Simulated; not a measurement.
# GaSb (I-4m2): further runs

The runs below take GaSb through relaxation of cell and atoms, with PBEsol.

Program: an electronic-structure code. These are calculated values, not measurements. Logs are shortened: lines on timing, memory, paths and dates and some standing lists are left out, and cuts for length are marked.

### Step 1. The structure

Symmetry: I-4m2, No. 119, tetragonal system. Conventional cell: a = 5.507 Å, b = 5.507 Å, c = 3.181 Å, α = 90.00°, β = 90.00°, γ = 90.00°. Sb (site symmetry -4m2) has 4 Ga at 2.87 Å and 2 Sb at 3.18 Å as nearest neighbours. Around Ga (site symmetry -4m2) lie 4 Sb at 2.87 Å and 2 Ga at 3.18 Å.

Measurements of this composition are mostly on another form, of space group No. 216.

### Step 2. Relaxation of cell and atoms, PBEsol, target pressure 20 GPa, at which the enthalpy is minimised

Contents of input.yaml:

```yaml
crystal:
  lattice:
    - [-2.753434, 2.753434, 1.590707]
    - [2.753434, -2.753434, 1.590707]
    - [2.753434, 2.753434, -1.590707]
  atoms:
    - { symbol: Sb, position: [0.0, 0.0, 0.0] }
    - { symbol: Ga, position: [0.75, 0.25, 0.5] }
kpoints:
  mp_grid: { grid: [10, 10, 10] }
scf:
  occupations: { method: fermi_dirac, width: 0.05 }
hamiltonian:
  xc: pbesol
  pseudopotentials: { kind: all_electron, lapw: { basis_error: 0.001 } }
output:
  forces: true
  stress: true
relax:
  f_tol: 0.01
  max_steps: 60
  cell: { p_target: 20.0 }
```

Potentials or basis: all-electron LAPW, scalar-relativistic.

Command:

```
dft run input.yaml --threads 1 --pin off --max-ram 3072MiB --backend cpu --events-out ev --progress --plain --runs-dir out
```

Output:

```text
Warning: RAYON_NUM_THREADS=1 ignored (pool sized by the plan → 1); use --threads N
The last accepted step is kept in <dir> (removed where the run ends without a failure and the disk answers)
LAPW: plane waves up to 8.044 Å⁻¹, error target 1.0e-3 eV per atom; small_component_spin mean_spin; Ga in spheres of 1.364 Å, 21 of its electrons in bands, Dirac shells []; Sb in spheres of 1.416 Å, 23 of its electrons in bands, Dirac shells [] (how accurate: hamiltonian.pseudopotentials.lapw.basis_error, Limitations)
Engine: dft, aarch64-unknown-linux-gnu
Pseudopotentials: kind: all_electron
Pseudopotential: Sb, LAPW, valence charge 23, lapw/all_electron/scalar/gaussian/Sb, Koelling and Harmon's equation, gaussian nucleus
Pseudopotential: Ga, LAPW, valence charge 21, lapw/all_electron/scalar/gaussian/Ga, Koelling and Harmon's equation, gaussian nucleus
Functional definition: PBEsol
  exchange = pbesol_x
  correlation = pbesol_c
Crystal: 2 atoms, lattice volume = 48.239 Å³
Basis set: ecut = 246.5299995901305 eV, 409 PW (Γ), FFT grids on a1+a2, a2, a3, exchange–correlation at level 2
Bands: 27, of which v1, the nominal top of the filled ones, is band 22 counted from 1 (21 counted from 0)
Symmetry: 8 space group operations
Space group: I-4m2 (ITA 119), of the structure as read, at distance tolerance 3.6e-5 Å
k-points: 102 of 1000 (time reversal used)
Non-local potential: Sb, projectors of the file, none
Non-local potential: Ga, projectors of the file, none
Initial density: superposition of atomic densities (chi_scale 0.1, normalization cell, long waves kept (reshape's long-wave potential 0.00 eV rms))
Initial wavefunctions: plane waves of lowest kinetic energy (no species holds an atomic orbital)
Functional: x = pbesol(κ = 0.804, μ = 0.12345679012345678), c = pbesol(β = 0.046)
iter 1 solved again at ethr=1.17e-4 eV; its pass at ethr=1.00e-1 eV (dr2=5.14e-2 eV) is discarded
SCF iter   1: F=—  HF=-229151.854107 eV  |F-HF|=—  |Δ(HF+E_count)|=         —  Δρ=1.23e-2  dr2=5.20e-2  ethr=1.17e-4  ⟨swp⟩=3.0  Hψ=18470  notcnv=0
preconditioner: auto → Kerker (q_TF=auto, 2.687 Å⁻¹)  [metal: Δε(μ)=0.084 eV  Ē_g=14.888 eV  σ=0.050 eV  W_gap=0.35  n_scr=16 (ndim 8)  ℏωp=22.7 eV  f_vac=0.000  D(μ)=0.56/eV (n_scr^D=0)]
SCF iter   2: F=—  HF=-229151.822720 eV  |F-HF|=—  |Δ(HF+E_count)|=   3.14e-2  Δρ=7.83e-3  dr2=2.34e-2  ethr=1.17e-4  ⟨swp⟩=2.0  Hψ=8224  notcnv=0
SCF iter   3: F=—  HF=-229151.817842 eV  |F-HF|=—  |Δ(HF+E_count)|=   4.88e-3  Δρ=5.01e-3  dr2=1.01e-2  ethr=5.31e-5  ⟨swp⟩=2.0  Hψ=7813  notcnv=0
SCF iter   4: F=—  HF=-229151.816333 eV  |F-HF|=—  |Δ(HF+E_count)|=   1.51e-3  Δρ=1.78e-3  dr2=1.51e-3  ethr=2.29e-5  ⟨swp⟩=2.0  Hψ=7812  notcnv=0
iter 5 solved again at ethr=3.33e-7 eV; its pass at ethr=3.42e-6 eV (dr2=1.47e-4 eV) is discarded
SCF iter   5: F=—  HF=-229151.816303 eV  |F-HF|=—  |Δ(HF+E_count)|=   3.05e-5  Δρ=5.24e-4  dr2=1.46e-4  ethr=3.33e-7  ⟨swp⟩=2.0  Hψ=13441  notcnv=0
SCF iter   6: F=—  HF=-229151.816236 eV  |F-HF|=—  |Δ(HF+E_count)|=   6.66e-5  Δρ=1.46e-4  dr2=8.44e-6  ethr=3.33e-7  ⟨swp⟩=2.0  Hψ=7810  notcnv=0
[... 50 lines left out ...]
iter 1 solved again at ethr=1.80e-9 eV; its pass at ethr=1.00e-1 eV (dr2=7.93e-7 eV) is discarded
SCF iter   1: F=—  HF=-229151.407950 eV  |F-HF|=—  |Δ(HF+E_count)|=         —  Δρ=2.10e-5  dr2=1.94e-7  ethr=1.80e-9  ⟨swp⟩=4.9  Hψ=15190  notcnv=0
preconditioner: auto → Kerker (q_TF=auto, 2.804 Å⁻¹)  [metal: Δε(μ)=0.043 eV  Ē_g=23.086 eV  σ=0.050 eV  W_gap=0.21  n_scr=16 (ndim 8)  ℏωp=32.1 eV  f_vac=0.000  D(μ)=0.66/eV (n_scr^D=4)]
SCF iter   2: F=—  HF=-229151.407950 eV  |F-HF|=—  |Δ(HF+E_count)|=   7.27e-8  Δρ=1.51e-5  dr2=1.30e-7  ethr=4.41e-10  ⟨swp⟩=2.0  Hψ=7667  notcnv=0
SCF iter   3: F=-229151.407950 eV  HF=-229151.407950 eV  |F-HF|=2.60e-8  |Δ(HF+E_count)|=   3.11e-8  Δρ=9.85e-6  dr2=5.34e-8  ethr=2.95e-10  ⟨swp⟩=2.0  Hψ=7667  notcnv=0
SCF 5 converged in 3 iterations: F = -229151.407950 eV  dr2 = 5.34e-8
relax step   5: F+E_penalty+E_count = -229151.40795018 eV  Δ(F+E_penalty+E_count) = +8.092e-3 eV  max|allowed force component| = 1.952e-17 eV/Å  Δτ_max = 0.0000 Å  P = +19.988 GPa  Ω = 37.353 Å³  (3 SCF iters, accepted)
Basis set: ecut = 292.3622193114076 eV, 421 PW (Γ), FFT grids on a1+a2, a2, a3, exchange–correlation at level 2
iter 1 solved again at ethr=1.16e-10 eV; its pass at ethr=1.00e-1 eV (dr2=5.11e-8 eV) is discarded
SCF iter   1: F=—  HF=-229151.407956 eV  |F-HF|=—  |Δ(HF+E_count)|=         —  Δρ=1.11e-5  dr2=5.21e-8  ethr=1.16e-10  ⟨swp⟩=4.2  Hψ=18025  notcnv=0  reapply=23
SCF iter   2: F=-229151.407956 eV  HF=-229151.407956 eV  |F-HF|=1.63e-8  |Δ(HF+E_count)|=   8.50e-9  Δρ=7.63e-6  dr2=3.10e-8  ethr=1.16e-10  ⟨swp⟩=2.0  Hψ=7667  notcnv=0
SCF 6 converged in 2 iterations: F = -229151.407956 eV  dr2 = 3.10e-8
relax step   6: F+E_penalty+E_count = -229151.40795592 eV  Δ(F+E_penalty+E_count) = -5.744e-6 eV  max|allowed force component| = 1.952e-17 eV/Å  Δτ_max = 0.0000 Å  P = +19.988 GPa  Ω = 37.353 Å³  stress off target by 1.72e-2 GPa  SCF on the basis re-selected at this cell (its energy is not comparable with the rows above)  (2 SCF iters)
basis re-selected at this cell: Δ(F+E_penalty+E_count) = -5.744e-6 eV, ΔP = +0.000 GPa vs the last step (what re-selecting the basis moved, after the strain that the cell walked since its last selection, with what the two solves' SCF thresholds leave and, on support functions, any second-order correction that the steps lacked; it is no measure of the basis error at this ecutwfc). This SCF's stress stands 1.72e-2 GPa from its target on what of the cell is left free (relax.cell.stress_tol is 5.00e-2 GPa) and its largest allowed force component is 1.95e-17 eV/Å (relax.f_tol is 1.00e-2 eV/Å): within both
SCF converged after 2 iterations
Free energy (F): -229151.407956 eV
Harris-Foulkes:  -229151.407956 eV  (|F-HF|=1.63e-8)
Internal energy: -229151.402654 eV  (E = F + TS)
E sigma→0 (E₀):  -229151.405305 eV
Entropy (-TS):   -0.005302 eV (-2.651 meV/atom)
Fermi energy:    17.284370 eV
--- Per-component energies (eV) ---
  E_band       = -1460.429220
  E_kinetic    = 239683.343249
  E_xc         = -6589.301169
  E_electrostatic = -462245.444734  (all electrons and nuclei)
  E_smearing   = -0.005302  (= −TS)
  E_closure    = 0.000000  (closes the sum)
  E_atoms      = -229143.970572  (free atoms, spherical and without spin; not in F)
  Σ components = -229151.407956   (vs F -229151.407956, Δ=0.00e0)
  Basis errors (estimates in eV, not in F): energy 5.1e-4 per atom: plane waves 4.8e-4 (2.7e-4 summed), levels above the bands 2.4e-42, relativity 6.3e-9, radial functions 2.2e-5, core shells 1.5e-7; eigenvalues (radial functions only) 2.8e-6; not estimated: angular momenta, meshes, grids; target (lapw.basis_error) 1.0e-3; muffin-tin radii Ga 1.253 Å, Sb 1.300 Å
--- Forces (eV/Å), atoms counted from 1 ---
  atom   1  Sb     0.00000000     0.00000000     0.00000000
  atom   2  Ga    -0.00000000     0.00000000     0.00000000
  max |Σ_I F_I| component: 1.82e-17 eV/Å
--- Stress (GPa, compression-positive) ---
       19.982848       0.000000       0.000000
        0.000000      19.982848       0.000000
        0.000000       0.000000      19.998050
  P = ⅓ Tr σ = 19.9879 GPa (199.879 kbar)
--- Relaxed structure (5 steps of the walk, 5 accepted, 1 SCFs on fresh bases) ---
  F+E_penalty+E_count = -229151.40795592 eV   max|allowed force component| = 1.952e-17 eV/Å   (the final SCF, on the basis selected at the relaxed cell)
  cell:  # Å, volume = 37.3527 Å³
    - [-2.5376888575711476, 2.5376888575711476, 1.4500586754040026]
    - [2.5376888575711476, -2.5376888575711476, 1.4500586754040026]
    - [2.5376888575711476, 2.5376888575711476, -1.4500586754040026]
  atoms:
    - { symbol: Sb, position: [-5.586302852086746e-34, -1.7761327219079395e-34, 3.534209439502536e-34] }
    - { symbol: Ga, position: [0.75, 0.2500000000000001, 0.5] }
```

It took 2.7 min on 1 thread of Arm Neoverse V1, shared host; peak memory 0.43 GiB.

What came out:

```
Free energy                                            : -229151.4080 eV
Relaxed volume                                         : 18.68 Å³/atom
Relaxed cell                                           : a = 3.871 Å, b = 3.871 Å, c = 3.871 Å, α = 98.07°, β = 98.07°, γ = 136.00°
Space group after relaxing (to 0.05 Å)                 : I-4m2 (No. 119)
Energy change on relaxing (the enthalpy is what falls) : +204.1 meV/atom
Ionic steps                                            : 6
Pressure after relaxing                                : 20.0 GPa
```

The path:
| step | energy change (eV) | largest force (eV/Å) | volume (Å³) |
| --- | --- | --- | --- |
| 1 | 0.0000 | 0.0000 | 48.24 |
| 2 | 0.0506 | 0.0000 | 41.87 |
| 3 | 0.5252 | 0.0000 | 36.49 |
| 4 | 0.4002 | 0.0000 | 37.42 |
| 5 | 0.4083 | 0.0000 | 37.35 |
| 6 | 0.4083 | 0.0000 | 37.35 |

Final structure:
```
CELL_PARAMETERS angstrom
-2.53769 2.53769 1.45006
2.53769 -2.53769 1.45006
2.53769 2.53769 -1.45006
ATOMIC_POSITIONS crystal
Sb 0.00000 0.00000 0.00000
Ga 0.75000 0.25000 0.50000
```

Caveat: the volume moved by over 15 %.

### Step 3. Relaxation of cell and atoms, PBEsol, target pressure 30 GPa, at which the enthalpy is minimised

Changes to input.yaml since step 2:

```diff
@@ -21,2 +21,2 @@
   max_steps: 60
-  cell: { p_target: 20.0 }
+  cell: { p_target: 30.0 }
```

Potentials or basis: all-electron LAPW, scalar-relativistic.

Command:

```
dft run input.yaml --threads 1 --pin off --max-ram 3072MiB --backend cpu --events-out ev --progress --plain --runs-dir out
```

Run time: 2.9 min. Hardware: 1 thread of Arm Neoverse V1, shared host; peak memory 0.43 GiB.

Results (log left out):

| Item | Value |
| --- | --- |
| Free energy | -229151.0718 eV |
| Relaxed volume | 17.59 Å³/atom |
| Relaxed cell | a = 3.795 Å, b = 3.795 Å, c = 3.795 Å, α = 98.04°, β = 98.04°, γ = 136.08° |
| Space group after relaxing (to 0.05 Å) | I-4m2 (No. 119) |
| Energy change on relaxing (the enthalpy is what falls) | +372.2 meV/atom |
| Ionic steps | 6 |
| Pressure after relaxing | 30.0 GPa |

Step by step:
```csv
step,energy change (eV),largest force (eV/Å),volume (Å³)
1,0.0000,0.0000,48.24
2,0.0558,0.0000,41.75
3,0.5932,0.0000,36.05
4,0.7793,0.0000,34.99
5,0.7445,0.0000,35.17
6,0.7445,0.0000,35.17
```

Final structure:
```yaml
crystal:
  lattice:
    - [-2.48895, 2.48895, 1.41943]
    - [2.48895, -2.48895, 1.41943]
    - [2.48895, 2.48895, -1.41943]
  atoms:
    - { symbol: Sb, position: [0.00000, 0.00000, 0.00000] }
    - { symbol: Ga, position: [0.75000, 0.25000, 0.50000] }
```

Caveat: the volume moved by over 15 %. Spin-orbit coupling is left out, which matters for the levels of Sb.
